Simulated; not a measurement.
**Cs$_{2}$NaSbCl$_{6}$: zone-centre modes**

Level of theory: DFT PBE, scalar-relativistic, plane waves, PAW. Settings: plane waves to 420 eV, k-mesh 4×4×4 (Γ-centred), Gaussian smearing 0.05 eV. No spin polarisation.

Reference structure (relaxed at this level; it needn't be the usual structure):

```
CELL_PARAMETERS angstrom
0.00000 5.48133 5.48133
5.48133 0.00000 5.48133
5.48133 5.48133 0.00000
ATOMIC_POSITIONS crystal
Cs 0.75000 0.75000 0.75000
Cs 0.25000 0.25000 0.25000
Na 0.50000 0.50000 0.50000
Sb 0.00000 0.00000 0.00000
Cl 0.75627 0.24373 0.24373
Cl 0.24373 0.24373 0.75627
Cl 0.24373 0.75627 0.75627
Cl 0.24373 0.75627 0.24373
Cl 0.75627 0.24373 0.75627
Cl 0.75627 0.75627 0.24373
```

Harmonic modes by finite displacements of 0.02 Å, without the LO–TO term.

Question: At this geometry, is the structure stable against these modes?

Answer: No: 3 modes are unstable, the strongest at 20i cm⁻¹.

Question: List the wavenumbers in cm⁻¹.

Answer: 20i, 20i, 20i, 0, 0, 0, 34, 34, 34, 38, 38, 38, 64, 64, 64, 91, 91, 91, 103, 103, 103, 145, 145, 145, 184, 184, 184, 196, 196, 258.

Cost: 1 run of about 3.8 core-minutes, on Arm Neoverse N1 (shared hosts).